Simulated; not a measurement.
## Y on an Al site in Al2O3

Level of theory: PBEsol, no spin polarisation, scalar-relativistic; plane waves to 420 eV (PAW set soft_2), k-mesh 2×2×2 shifted by half a step.

The relaxed host crystal (Kohn–Sham gap 6.03 eV):

```
Al O
1.0
     2.38693    1.37810    4.33829
    -2.38693    1.37810    4.33829
     0.00000   -2.75619    4.33829
Al O
4 6
Direct
  0.14792 0.14792 0.14792
  0.35208 0.35208 0.35208
  0.64792 0.64792 0.64792
  0.85208 0.85208 0.85208
  0.94414 0.55586 0.25000
  0.44414 0.75000 0.05586
  0.55586 0.25000 0.94414
  0.25000 0.94414 0.55586
  0.75000 0.05586 0.44414
  0.05586 0.44414 0.75000
```

Supercell of 40 atoms, rows of the matrix [[-1,1,1],[1,-1,1],[1,1,-1]] times the cell vectors; Y on an Al site at (0.148, 0.148, 0.148) in fractions of the cell above. Atoms are relaxed at the host's cell.

Distances from the Y atom (Å), by shell of the perfect crystal:

```csv
shell,perfect crystal,"relaxed, charge 0"
3 O,1.86,2.05
3 O,1.97,2.28
1 Al,2.66,2.93
3 Al,2.80,2.93
```

```tsv
charge	gap of the cell on the mesh (eV)	carriers
0	6.80	none in the bands
```

On this mesh the host's own supercell has a gap of 7.12 eV.

Formation energy of the neutral defect: 1.03 eV, taking atoms from and to the elements' standard states (no corrections for gases), so it belongs to those chemical potentials alone.

Relaxed cell at charge 0:

```
Al2O3 Y_Al charge 0
1.0
    -4.7739   -2.7562    4.3383
     4.7739   -2.7562    4.3383
     0.0000    5.5124    4.3383
Y Al O
1 15 24
Direct
  0.1231 0.1231 0.1231
  0.6468 0.6453 0.1485
  0.6453 0.1485 0.6468
  0.1485 0.6468 0.6453
  0.3484 0.3484 0.3484
  0.8463 0.8456 0.3594
  0.8456 0.3594 0.8463
  0.3594 0.8463 0.8456
  0.6493 0.6493 0.6493
  0.1536 0.1476 0.6416
  0.1476 0.6416 0.1536
  0.6416 0.1536 0.1476
  0.8527 0.8527 0.8527
  0.3565 0.3561 0.8450
  0.3561 0.8450 0.3565
  0.8450 0.3565 0.3561
  0.4051 0.5997 0.7490
  0.9102 0.0990 0.7581
  0.8976 0.5956 0.2511
  0.4105 0.0915 0.2596
  0.4070 0.2564 0.5884
  0.9030 0.7463 0.6028
  0.8675 0.2803 0.0951
  0.4049 0.7575 0.0977
  0.5997 0.7490 0.4051
  0.0915 0.2596 0.4105
  0.0990 0.7581 0.9102
  0.5956 0.2511 0.8976
  0.7490 0.4051 0.5997
  0.2511 0.8976 0.5956
  0.2596 0.4105 0.0915
  0.7581 0.9102 0.0990
  0.2564 0.5884 0.4070
  0.7575 0.0977 0.4049
  0.7463 0.6028 0.9030
  0.2803 0.0951 0.8675
  0.5884 0.4070 0.2564
  0.0951 0.8675 0.2803
  0.0977 0.4049 0.7575
  0.6028 0.9030 0.7463
```

Caveats: semilocal functionals make gaps too small, which shifts levels too; small supercell, so energies and levels can be off by tenths of an eV; the atoms kept the symmetry of the start, so a distorted state could lie lower.

Cost: 4 of the runs behind this (inputs of 10 to 40 atoms) took 1.6 to 14 s of wall time each, on 8 threads of Arm Neoverse V2. Among them: PBEsol single point (40 atoms), 1.6 s; PBEsol cell relaxation (10 atoms), 6.6 s; PBEsol relaxation (40 atoms), 14 s. Launch command: `dft run input.yaml --threads 8 --pin off --max-ram 16384MiB --backend cpu --events-out ev --progress --plain --runs-dir out`. Each time covers all that its run computed. The machines were shared with other jobs. The program was a development build.
